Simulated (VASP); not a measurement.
An input for VASP 6.6.1 (ZrGe2S):

File INCAR:

```
SYSTEM = ZrGe2S
PREC = Accurate
ENCUT = 520
EDIFF = 1E-7
ISMEAR = -5
SIGMA = 0.2
LREAL = .FALSE.
LASPH = .TRUE.
NELM = 60
ALGO = Normal
ISIF = 2
LWAVE = .FALSE.
LCHARG = .TRUE.
LMAXMIX = 4
LDIPOL = .TRUE.
IDIPOL = 3
DIPOL = 0.5 0.5 0.500
GGA = CA
NBANDS = 56
```

The input KPOINTS:

```
Automatic mesh
0
G
  1 1 1
  0 0 0
```

Contents of POSCAR:

```
ZrGe2S
1.0
    3.6260000000      0.0000000000      0.0000000000
    0.0000000000      3.6260000000      0.0000000000
    0.0000000000      0.0000000000     23.0190000000
Ge Zr S
4 2 2
Direct
    0.0000000000      0.0000000000      0.3258178027
    0.5000000000      0.5000000000      0.3258178027
    0.0000000000      0.0000000000      0.6741821973
    0.5000000000      0.5000000000      0.6741821973
    0.0000000000      0.5000000000      0.4219663756
    0.5000000000      0.0000000000      0.5780336244
    0.5000000000      0.0000000000      0.4574995439
    0.0000000000      0.5000000000      0.5425004561
```

Potentials or basis: VASP PAW LDA potentials, release 64 (Ge_d, Zr_sv, S).

Launch:

```console
$ cat potpaw_LDA.64/Ge_d/POTCAR potpaw_LDA.64/Zr_sv/POTCAR potpaw_LDA.64/S/POTCAR > POTCAR
$ mpirun -np 1 vasp_std > vasp.out
```

Question: Does this run start?

Answer: The run stopped without a result. It printed:

OUTCAR:

```text
SYSTEM = ZrGe2S
   PREC = Accurate
   ENCUT = 520
   EDIFF = 1E-7
   ISMEAR = -5
   LREAL = .FALSE.
   LASPH = .TRUE.
   NELM = 60
   ISIF = 2
   GGA = CA
[... 115 lines left out ...]
|     EEEEEEE  RRRRRR   RRRRRR   OOOOOOO  RRRRRR      ###     ###     ###     |
|     E        R     R  R     R  O     O  R     R     ###     ###     ###     |
|     E        R     R  R     R  O     O  R     R     ###     ###     ###     |
|     EEEEE    RRRRRR   RRRRRR   O     O  RRRRRR       #       #       #      |
|     E        R   R    R   R    O     O  R   R                               |
|     E        R    R   R    R   O     O  R    R      ###     ###     ###     |
|     EEEEEEE  R     R  R     R  OOOOOOO  R     R     ###     ###     ###     |
|                                                                             |
|     IBZKPT: tetrahedron method fails for NKPT<4. NKPT = 1                   |
|                                                                             |
|       ---->  I REFUSE TO CONTINUE WITH THIS SICK JOB ... BYE!!! <----       |
|                                                                             |
 -----------------------------------------------------------------------------
```

On the terminal:

```text
POSCAR found type information on POSCAR GeZrS
 POSCAR found :  3 types and       8 ions
[... 18 lines left out ...]

1
```

The VASP run behind this (8 atoms in its input) lasted 0.5 s of wall time on one MPI rank of AMD EPYC 9R45 (Zen 5). The host was shared with other jobs.
